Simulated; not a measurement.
# TaP (I4_1md): further runs

One crystal, TaP, is run at these levels: PBE; tasks: single point, equation of state.

Program: an electronic-structure code. These are calculated values, not measurements. Logs are shortened: lines on timing, memory, paths and dates and some standing lists are left out, and cuts for length are marked.

### Step 1. The crystal as given

It takes space group I4_1md (No. 109, tetragonal). Conventional cell: a = 3.325 Å, b = 3.325 Å, c = 11.401 Å, α = 90.00°, β = 90.00°, γ = 90.00°. Ta (site symmetry 2mm) is surrounded by 6 P at 2.53 to 2.54 Å. P (site symmetry 2mm) is surrounded by 6 Ta at 2.53 to 2.54 Å.

The cell is a database's computed one.

### Step 2. Single point, PBE, 14.81 Å³/atom (volume scaled by 0.94)

input.yaml

```yaml
crystal:
  lattice:
    - [-1.6285615139, 1.6285615139, 5.584323121]
    - [1.6285615139, -1.6285615139, 5.584323121]
    - [1.6285615139, 1.6285615139, -5.584323121]
  atoms:
    - { symbol: Ta, position: [0.74958442, 0.74958442, 0.0] }
    - { symbol: Ta, position: [0.49958442, 0.99958442, 0.5] }
    - { symbol: P, position: [0.16641757, 0.16641757, 0.0] }
    - { symbol: P, position: [0.91641757, 0.41641757, 0.5] }
hamiltonian:
  xc: pbe
  pseudopotentials: { kind: paw }
kpoints:
  mp_grid: { grid: [11, 11, 11] }
scf:
  occupations: { method: fermi_dirac, width: 0.05 }
output:
  forces: true
  stress: true
  eigenvalues: true
```

Potentials or basis: built-in PAW.

The run is started by

```sh
> dft run input.yaml --threads 2 --pin off --max-ram 5632MiB --backend cpu --events-out ev --progress --plain --runs-dir out
```

Standard output:

```text
Warning: RAYON_NUM_THREADS=2 ignored (pool sized by the plan → 2); use --threads N
basis.fft_grid_basis auto: the FFT boxes are laid along the combinations [[1, 0, 1], [0, 1, 1], [0, 0, 1]] of the cell's own vectors, 3.257, 3.257 and 6.041 Å long. The dense box has 24×24×45 points. Along the cell's own vectors, as sized, it would have 45×45×45, 3.52 times as many. Of the 8 symmetry operations that the crystal satisfies within crystal.symmetry.tolerance (time reversal apart; of a slab, those that keep its plane) the dense box along the cell's own vectors carries 8, and the one as laid loses 6 of those. basis.fft_grid_basis: typed keeps the cell's own vectors: state it where this run's energies or levels are differenced outside the engine with another run's, or held beside a run that keeps those vectors.
Engine: dft, x86_64-unknown-linux-gnu
Pseudopotentials: kind: paw
Pseudopotential: Ta, paw, valence charge 13, recommended cutoff 420 eV (normal), Ta.paw
Pseudopotential: P, paw, valence charge 5, recommended cutoff 420 eV (normal), P.paw
Functional definition: PBE
  parameter kappa = 0.804
  parameter beta = 0.06672455060314922
  exchange = pbe_x(kappa = kappa, mu = beta*pi^2/3)
  correlation = pbe_c(beta = beta)
Crystal: 4 atoms, lattice volume = 59.243 Å³
Basis set: ecut = 420 eV, 1183 PW (Γ), FFT grids on a1+a3, a2+a3, a3, exchange–correlation on 48×48×90 points (8 copies of the dense FFT grid, shifted against one another)
Bands: 22, of which v1, the nominal top of the filled ones, is band 18 counted from 1 (17 counted from 0)
Symmetry: 8 space group operations
Space group: I41md (ITA 109), of the structure as read, at distance tolerance 3.9e-5 Å
k-points: 126 of 1331 (time reversal used)
Non-local potential: Ta, projectors of the file, l = 0: 3, l = 1: 2, l = 2: 2, l = 3: 1
Non-local potential: P, projectors of the file, l = 0: 2, l = 1: 2, l = 2: 2
PAW form: soft (Blöchl's): semilocal exchange-correlation on the pseudo side does not see the compensation charge
PAW one-centre angular grid: Ta, 590 points (default); XC on 64 Gauss nodes
PAW one-centre angular grid: P, 110 points (default); XC on 64 Gauss nodes
Initial density: superposition of atomic densities (neutral atoms: chi_scale 0, normalization atom), corrected by the library's trained network
Initial wavefunctions: pseudopotential atomic-orbital guess
Functional: x = pbe(κ = 0.804, μ = 0.2195149727645171), c = pbe(β = 0.06672455060314922)
SCF iter   1: F=—  HF=-21379.501180 eV  |F-HF|=—  |Δ(HF+E_count)|=         —  Δρ=8.30e-3  dr2=3.44e-2  ethr=1.77e-3  ⟨swp⟩=5.9  Hψ=14329  notcnv=0
preconditioner: auto → Kerker (q_TF=auto, 2.511 Å⁻¹)  [metal: Δε(μ)=0.053 eV  Ē_g=7.570 eV  σ=0.050 eV  W_gap=0.25  n_scr=12 (ndim 8)  ℏωp=21.6 eV  f_vac=0.000  D(μ)=0.44/eV (n_scr^D=2)]
SCF iter   2: F=—  HF=-21379.497326 eV  |F-HF|=—  |Δ(HF+E_count)|=   3.85e-3  Δρ=4.46e-3  dr2=7.98e-3  ethr=9.57e-5  ⟨swp⟩=1.2  Hψ=3811  notcnv=0
SCF iter   3: F=—  HF=-21379.497102 eV  |F-HF|=—  |Δ(HF+E_count)|=   2.23e-4  Δρ=8.57e-4  dr2=3.01e-4  ethr=2.22e-5  ⟨swp⟩=2.0  Hψ=3747  notcnv=0
SCF iter   4: F=—  HF=-21379.497109 eV  |F-HF|=—  |Δ(HF+E_count)|=   6.40e-6  Δρ=1.12e-4  dr2=8.35e-6  ethr=8.37e-7  ⟨swp⟩=2.2  Hψ=3862  notcnv=0
SCF iter   5: F=—  HF=-21379.497111 eV  |F-HF|=—  |Δ(HF+E_count)|=   1.79e-6  Δρ=1.91e-5  dr2=1.82e-7  ethr=2.32e-8  ⟨swp⟩=2.0  Hψ=3999  notcnv=0
SCF iter   6: F=-21379.497111 eV  HF=-21379.497111 eV  |F-HF|=2.03e-9  |Δ(HF+E_count)|=   2.65e-8  Δρ=3.49e-6  dr2=5.89e-9  ethr=2.78e-10  ⟨swp⟩=5.3  Hψ=12136  notcnv=0
SCF 1 converged in 6 iterations: F = -21379.497111 eV  dr2 = 5.89e-9
SCF converged after 6 iterations
Free energy (F): -21379.497111 eV
Harris-Foulkes:  -21379.497111 eV  (|F-HF|=2.03e-9)
Internal energy: -21379.493283 eV  (E = F + TS)
E sigma→0 (E₀):  -21379.495197 eV
Entropy (-TS):   -0.003828 eV (-0.957 meV/atom)
Fermi energy:    17.164398 eV
--- Per-component energies (eV) ---
  E_band       = -168.539389
  E_kinetic    = 889.015088
  E_local      = -1333.350492  (includes V_loc(G=0)·N_el)
  E_nonlocal   = 98.413119
  E_hartree    = 480.395354
  E_xc         = -567.550886
  E_vxc        = -539.814723  (∫ρ·V_xc dr)
  E_paw        = -17933.743448  (= ΣΔE_a)
  E_vpaw       = -243.592767  (= ΣTr[D̂ρ^β])
  E_aug_tail   = 0.000303  (compensation charges beyond the density's cutoff)
  E_ewald      = -3012.672320
  E_smearing   = -0.003828  (= −TS)
  E_closure    = -0.000000  (closes the sum)
  Σ components = -21379.497111   (vs F -21379.497111, Δ=0.00e0)
--- Forces (eV/Å), atoms counted from 1 ---
  atom   1  Ta    -0.00000000     0.00000000    -0.03917843
  atom   2  Ta     0.00000000    -0.00000000    -0.03917843
  atom   3  P     -0.00000000    -0.00000000     0.03918022
  atom   4  P      0.00000000     0.00000000     0.03918022
  max |Σ_I F_I| component: 3.57e-6 eV/Å
--- Stress (GPa, compression-positive) ---
       17.761287      -0.000000      -0.000000
       -0.000000      17.761287      -0.000000
       -0.000000       0.000000      14.764573
  P = ⅓ Tr σ = 16.7624 GPa (167.624 kbar)
--- Band table (eV; the first three rows and the last of 126) ---
  k-point 0: bands = ["-50.5950", "-50.5736", "-17.4045", "-17.1835", "-17.1835", "-17.0257", "-17.0257", "-16.9843", "3.0927", "6.1208", "9.8585", "13.5783", "14.4927", "14.5829", "14.5829", "15.0465", "15.5398", "15.5398", "18.3198", "19.3726", "19.9396", "20.5289"]
  k-point 1: bands = ["-50.5930", "-50.5725", "-17.3924", "-17.2083", "-17.2023", "-17.0513", "-17.0442", "-16.9811", "3.3615", "6.2300", "9.9824", "13.2179", "14.2159", "14.3329", "14.3459", "14.9440", "15.6272", "15.8102", "17.8642", "18.6268", "20.0710", "20.2737"]
  k-point 2: bands = ["-50.5875", "-50.5696", "-17.3653", "-17.2715", "-17.2458", "-17.1096", "-17.0918", "-16.9840", "4.0998", "6.4425", "10.4775", "12.2888", "13.0622", "13.6291", "13.8264", "15.1818", "16.1228", "16.2719", "17.4800", "17.6522", "19.6134", "20.9584"]
  k-point 125: bands = ["-50.5837", "-50.5833", "-17.2338", "-17.1970", "-17.1898", "-17.1789", "-17.0362", "-17.0147", "4.3759", "4.4065", "12.3104", "12.4503", "13.4310", "13.7465", "14.0896", "14.4945", "15.9627", "16.5312", "18.3553", "19.2963", "19.7576", "20.2622"]
```

Run time: 3.7 s. Hardware: 2 threads of Intel Xeon 6975P-C (Granite Rapids), shared host; peak memory 0.5 GiB.

Results:

```yaml
Free_energy: -21379.4971 eV
Pressure: 16.8 GPa
Largest_force: 0.039 eV/Å
Band_gap_on_the_k_mesh: none (metal or under the smearing width)
```

### Step 3. Single point, PBE, 15.13 Å³/atom (volume scaled by 0.96)

input.yaml: that of step 2 with these lines changed.

```diff
@@ -2,5 +2,5 @@
   lattice:
-    - [-1.6285615139, 1.6285615139, 5.584323121]
-    - [1.6285615139, -1.6285615139, 5.584323121]
-    - [1.6285615139, 1.6285615139, -5.584323121]
+    - [-1.6400306348, 1.6400306348, 5.6236506359]
+    - [1.6400306348, -1.6400306348, 5.6236506359]
+    - [1.6400306348, 1.6400306348, -5.6236506359]
   atoms:
```

Potentials or basis: built-in PAW.

The run is started by

```sh
> dft run input.yaml --threads 2 --pin off --max-ram 5632MiB --backend cpu --events-out ev --progress --plain --runs-dir out
```

Run time: 3.4 s. Hardware: 2 threads of Intel Xeon 6975P-C (Granite Rapids), shared host; peak memory 0.51 GiB.

Results (log left out):

```
Free energy            : -21379.6068 eV
Pressure               : 11.2 GPa
Largest force          : 0.029 eV/Å
Band gap on the k mesh : none (metal or under the smearing width)
```

### Step 4. Single point, PBE, 15.44 Å³/atom (volume scaled by 0.98)

input.yaml: that of step 3 with these lines changed.

```diff
@@ -2,5 +2,5 @@
   lattice:
-    - [-1.6400306348, 1.6400306348, 5.6236506359]
-    - [1.6400306348, -1.6400306348, 5.6236506359]
-    - [1.6400306348, 1.6400306348, -5.6236506359]
+    - [-1.6513415484, 1.6513415484, 5.662435659]
+    - [1.6513415484, -1.6513415484, 5.662435659]
+    - [1.6513415484, 1.6513415484, -5.662435659]
   atoms:
@@ -21 +21,5 @@
   eigenvalues: true
+  write_density: true
+  write_potential: true
+  elf: true
+  volumetric_format: npy
```

The run is started by

```sh
> dft run input.yaml --threads 2 --pin off --max-ram 5632MiB --backend cpu --events-out ev --progress --plain --runs-dir out
```

It took 5.7 s on 2 threads of Intel Xeon 6975P-C (Granite Rapids), shared host; peak memory 0.53 GiB.

The run converged. Its results:

```yaml
Free_energy: -21379.6750 eV
Pressure: 6.2 GPa
Largest_force: 0.020 eV/Å
Band_gap_on_the_k_mesh: none (metal or under the smearing width)
```

### Step 5. Single point, PBE, 15.76 Å³/atom

input.yaml: that of step 4 with these lines changed.

```diff
@@ -2,5 +2,5 @@
   lattice:
-    - [-1.6513415484, 1.6513415484, 5.662435659]
-    - [1.6513415484, -1.6513415484, 5.662435659]
-    - [1.6513415484, 1.6513415484, -5.662435659]
+    - [-1.6624996, 1.6624996, 5.70069652]
+    - [1.6624996, -1.6624996, 5.70069652]
+    - [1.6624996, 1.6624996, -5.70069652]
   atoms:
@@ -21,5 +21 @@
   eigenvalues: true
-  write_density: true
-  write_potential: true
-  elf: true
-  volumetric_format: npy
```

The run is started by

```sh
> dft run input.yaml --threads 2 --pin off --max-ram 5632MiB --backend cpu --events-out ev --progress --plain --runs-dir out
```

Wall time 3.9 s (2 threads of Intel Xeon 6975P-C (Granite Rapids), shared host); peak memory 0.52 GiB.

It converged, with:

```
Free energy            : -21379.7059 eV
Pressure               : 1.7 GPa
Largest force          : 0.012 eV/Å
Band gap on the k mesh : none (metal or under the smearing width)
```

### Step 6. Single point, PBE, 16.07 Å³/atom (volume scaled by 1.02)

input.yaml: that of step 5 with these lines changed.

```diff
@@ -2,5 +2,5 @@
   lattice:
-    - [-1.6624996, 1.6624996, 5.70069652]
-    - [1.6624996, -1.6624996, 5.70069652]
-    - [1.6624996, 1.6624996, -5.70069652]
+    - [-1.673509852, 1.673509852, 5.7384505773]
+    - [1.673509852, -1.673509852, 5.7384505773]
+    - [1.673509852, 1.673509852, -5.7384505773]
   atoms:
```

Potentials or basis: built-in PAW.

The run is started by

```sh
> dft run input.yaml --threads 2 --pin off --max-ram 5632MiB --backend cpu --events-out ev --progress --plain --runs-dir out
```

Run time: 3.6 s. Hardware: 2 threads of Intel Xeon 6975P-C (Granite Rapids), shared host; peak memory 0.52 GiB.

It converged, with:

| Property | Result |
| --- | --- |
| Free energy | -21379.7031 eV |
| Pressure | -2.3 GPa |
| Largest force | 0.005 eV/Å |
| Band gap on the k mesh | none (metal or under the smearing width) |

### Step 7. Single point, PBE, 16.39 Å³/atom (volume scaled by 1.04)

input.yaml: that of step 6 with these lines changed.

```diff
@@ -2,5 +2,5 @@
   lattice:
-    - [-1.673509852, 1.673509852, 5.7384505773]
-    - [1.673509852, -1.673509852, 5.7384505773]
-    - [1.673509852, 1.673509852, -5.7384505773]
+    - [-1.6843771036, 1.6843771036, 5.7757142876]
+    - [1.6843771036, -1.6843771036, 5.7757142876]
+    - [1.6843771036, 1.6843771036, -5.7757142876]
   atoms:
@@ -21 +21,5 @@
   eigenvalues: true
+  write_density: true
+  write_potential: true
+  elf: true
+  volumetric_format: npy
```

The run is started by

```sh
> dft run input.yaml --threads 2 --pin off --max-ram 5632MiB --backend cpu --events-out ev --progress --plain --runs-dir out
```

Run time: 6.5 s. Hardware: 2 threads of Intel Xeon 6975P-C (Granite Rapids), shared host; peak memory 0.53 GiB.

The run converged. Its results:

```
Free energy            : -21379.6700 eV
Pressure               : -6.0 GPa
Band gap on the k mesh : none (metal or under the smearing width)
```

### Step 8. Single point, PBE, 16.70 Å³/atom (volume scaled by 1.06)

input.yaml: that of step 7 with these lines changed.

```diff
@@ -2,5 +2,5 @@
   lattice:
-    - [-1.6843771036, 1.6843771036, 5.7757142876]
-    - [1.6843771036, -1.6843771036, 5.7757142876]
-    - [1.6843771036, 1.6843771036, -5.7757142876]
+    - [-1.6951059094, 1.6951059094, 5.8125032685]
+    - [1.6951059094, -1.6951059094, 5.8125032685]
+    - [1.6951059094, 1.6951059094, -5.8125032685]
   atoms:
```

The run is started by

```sh
> dft run input.yaml --threads 2 --pin off --max-ram 5632MiB --backend cpu --events-out ev --progress --plain --runs-dir out
```

Run time: 6 s. Hardware: 2 threads of Intel Xeon 6975P-C (Granite Rapids), shared host; peak memory 0.55 GiB.

The run converged. Its results:

| Quantity | Value |
| --- | --- |
| Free energy | -21379.6096 eV |
| Pressure | -9.3 GPa |
| Largest force | 0.008 eV/Å |
| Band gap on the k mesh | none (metal or under the smearing width) |

### Step 9. Equation of state, PBE

Potentials or basis: built-in PAW.

This step only gathers the single runs of the series.

Results:

```
Equilibrium volume                        : 15.89 Å³/atom
Bulk modulus at fixed shape and positions : 206 GPa
Pressure derivative of the bulk modulus   : 4.3
```

Energy against volume, from the lowest point:
```tsv
volume (Å³/atom)	energy (meV/atom)
14.811	52.19
15.126	24.77
15.441	7.72
15.756	0.00
16.071	0.70
16.386	8.96
16.702	24.06
```

Caveat: the cell was scaled at fixed shape and fractional positions, which overstates the stiffness of a crystal with free parameters, most of all of layers and chains.
